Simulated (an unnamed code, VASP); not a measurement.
## Two plane-wave programs on AgI

The input INCAR:

```
ALGO     = Normal         # electronic algorithm
EDIFF    = 1E-6           # SCF threshold, eV
ENCUT    = 520            # plane-wave cutoff, eV
GGA      = PS             # functional
ISIF     = 2              # what is computed and relaxed
ISMEAR   = 0              # smearing method
LASPH    = T              # aspherical terms in the spheres
LCHARG   = T              # write CHGCAR
LELF     = T              # ELF
LREAL    = F              # projectors in reciprocal space
LVHAR    = T            
LWAVE    = F              # write WAVECAR
NBANDS   = 16             # bands
NELM     = 100            # most SCF steps
PREC     = Accurate       # precision mode
SIGMA    = 0.02           # smearing width, eV
```

KPOINTS

```
k-points
0
Gamma
  8 8 8
```

File POSCAR:

```
AgI
1.0
   -2.3210185024      2.3210185024      3.1924727634
    2.3210185024     -2.3210185024      3.1924727634
    2.3210185024      2.3210185024     -3.1924727634
Ag I
1 1
Direct
    0.2500000000      0.7500000000      0.5000000000
    0.0000000000      0.0000000000      0.0000000000
```

Input for the unnamed code:

```yaml
crystal:
  lattice:
    - [-2.3210185024, 2.3210185024, 3.1924727634]
    - [2.3210185024, -2.3210185024, 3.1924727634]
    - [2.3210185024, 2.3210185024, -3.1924727634]
  atoms:
    - { symbol: Ag, position: [0.25, 0.75, 0.5] }
    - { symbol: I, position: [0.0, 0.0, 0.0] }
basis:
  ecutwfc: 420
kpoints:
  mp_grid: { grid: [8, 8, 8] }
hamiltonian:
  xc: pbesol
scf:
  occupations: { method: gaussian, width: 0.02 }
output:
  forces: true
  stress: true
  eigenvalues: true
```

Alike in both runs: task single point; functional PBEsol; k mesh 8 × 8 × 8; occupations gaussian, width 0.02 eV; no spin polarisation.

|  | VASP | unnamed code |
| --- | --- | --- |
| version | VASP 6.6.1 | unnamed code |
| potentials or method | VASP PAW PBE potentials, release 64 (Ag, I) | scalar-relativistic, plane waves, PAW |
| plane-wave cutoff (eV) | 520 | 420 |
| valence electrons in the cell | 18 | 36 |

The unnamed code gave:

| Item | Value |
| --- | --- |
| gap on the k mesh at the Fermi level (eV) | 1.17 |
| least direct gap on the mesh (eV) | 1.17 |
| pressure (GPa) | -0.8 |
| largest component of the traceless stress (GPa) | 0.14 |

Problem. Estimate VASP's values.

Solution. gap on the k mesh at the Fermi level (eV): 1.17; least direct gap on the mesh (eV): 1.17; pressure (GPa): -0.9; largest component of the traceless stress (GPa): 0.14.

With one functional, cell and mesh, what is left measures potentials, basis and numerics. The two sets of potentials don't hold the same shells in valence.

Caveats: the PAW data sets were made with another functional, which shifts forces and pressure a little (VASP); spin-orbit coupling is left out, which moves the levels of the heavy elements.
